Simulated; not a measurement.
Tl3Ge under changes of volume

One of the cells (27.969 Å³/atom); the others are scaled copies at fixed shape and fractional positions:

```
Tl Ge
1.0
     4.81852    0.00000    0.00000
     0.00000    4.81852    0.00000
     0.00000    0.00000    4.81852
Tl Ge
3 1
Cartesian
  2.4093 2.4093 0.0000
  2.4093 0.0000 2.4093
  0.0000 2.4093 2.4093
  0.0000 0.0000 0.0000
```

The cell comes from a database or a generator and needn't be the stable form of this composition.

| Property | Result |
| --- | --- |
| Program | unnamed code |
| Functional | PBE |
| Potentials or basis | built-in PAW |
| Cutoff | 420 eV (not typed: the program's choice for these potentials) |
| k mesh | 6 × 6 × 6 |
| Occupations | fermi-dirac, width 0.05 eV |
| Spin | no spin polarisation |

```csv
volume (Å³/atom),energy over the lowest point (meV/atom),pressure (GPa)
26.291,15.45,2.9
26.851,7.16,1.9
27.410,2.13,1.0
27.969,0.00,0.2
28.529,?,?
29.088,3.10,-1.0
29.647,7.78,-1.6
```

Q: What does the run at 28.529 Å³/atom give?

A: Energy over the lowest point 0.42 meV/atom; pressure -0.4 GPa.

Worked out: A Birch-Murnaghan fit of order 3 (a polynomial in V^(-2/3)) to the other rows has its minimum at 28.15 Å³/atom with B0 = V·E''(V) = 35 GPa and B' = 5.1. It gives 0.42 meV/atom at 28.529 Å³/atom, against the run's 0.42, and -dE/dV = -0.5 GPa, against -0.4.

Energies are extrapolated to zero smearing.

Time and hardware: 7 timed runs behind this (PBE single point; inputs of 4 atoms) took 5.7 to 12 s of wall time each (median 9.9 s), on 2 threads of Intel Xeon at 2.5 GHz (Skylake/Cascade Lake). Launch command: `dft run input.yaml --threads 2 --pin off --max-ram 5120MiB --backend cpu --events-out ev --progress --plain --runs-dir out`. The hosts were shared with other jobs. The program was a development build.
